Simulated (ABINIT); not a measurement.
Runs of ABINIT 10.8.3 (patched build) on TlCl. The structure is cubic, space group Pm-3m (No. 221). Conventional cell: a = 3.834 Å, b = 3.834 Å, c = 3.834 Å, α = 90.00°, β = 90.00°, γ = 90.00°. Around Tl (site symmetry m-3m) lie 8 Cl at 3.32 Å. Around Cl (site symmetry m-3m) lie 8 Tl at 3.32 Å. 

```tsv
task	level	potentials or basis	spin	k mesh	cutoff (eV)	fine-grid cutoff	gap on the mesh (eV)	pressure (GPa)	V0 of scaled cells (Å³/atom)	B0 (GPa)
equation of state	WC	JTH PAW PBE v2.0	off	7 × 7 × 7	680	1278.94 eV	-	-	(a)	31
band structure	LDA-PZ	JTH PAW LDA v2.0	off	7 × 7 × 7	680	1278.94 eV	-	-3.5	-	-
band structure	AM05	JTH PAW PBE v2.0	off	7 × 7 × 7	680	1278.94 eV	-	-0.6	-	-
band structure	PBEsol	PseudoDojo NC SR PBEsol v0.4 stringent	off	7 × 7 × 7	1197	-	-	-1.4	-	-
band structure	LDA	JTH PAW LDA v2.0	off	7 × 7 × 7	680	1278.94 eV	-	-3.5	-	-
single point	PBEsol	JTH PAW PBE v2.0	off	4 × 4 × 4	680	1278.94 eV	(b)	-1.6	-	-
band structure	WC	JTH PAW PBE v2.0	SOC, no magnetisation	7 × 7 × 7	680	1278.94 eV	-	-2.0	-	-
equation of state	PBEsol	JTH PAW PBE v2.0 sp	off	7 × 7 × 7	680	1278.94 eV	-	-	26.81	31
single point	r2SCAN	JTH PAW PBE v2.0	off	6 × 6 × 6	816	1414.99 eV	2.52	0.0	-	-
```

Alike in all rows: cell as given; smearing fermi-dirac 0.05 eV.

Question: Fill in the values left out.

Answer: (a) 26.63; (b) 1.93.

Caveats: the PAW data sets were made with another functional, which shifts forces and pressure a little (some runs); spin-orbit coupling is left out, which moves the levels of the heavy elements (some runs); pressures at fixed basis lie under the slope of the energies (some runs); spin-orbit coupling is left out, which as a rule narrows the gap of such compounds by several tenths of an eV (some runs); this set keeps more shells in the core, which shifts pressures and gaps (some runs).

A k mesh can miss the band edges, and rows without SOC leave out spin-orbit coupling on Tl.

The runs don't all hold the same shells in valence.

Timing: 9 timed runs behind this (inputs of 2 atoms) needed 16 s to 5.1 min of wall time each (median 98 s), on one thread of Intel Xeon Platinum 8488C (Sapphire Rapids). For example: PBEsol single point, 16 s; LDA band structure, 60 s; AM05 band structure, 68 s; r2SCAN single point, 1.7 min; PBEsol band structure, 1.9 min; WC band structure with spin-orbit coupling, 5.1 min. Launch command: `abinit run.abi > log 2>&1`. The times give a sense of scale, and aren't a controlled comparison. The hosts were shared, so the times are rough.
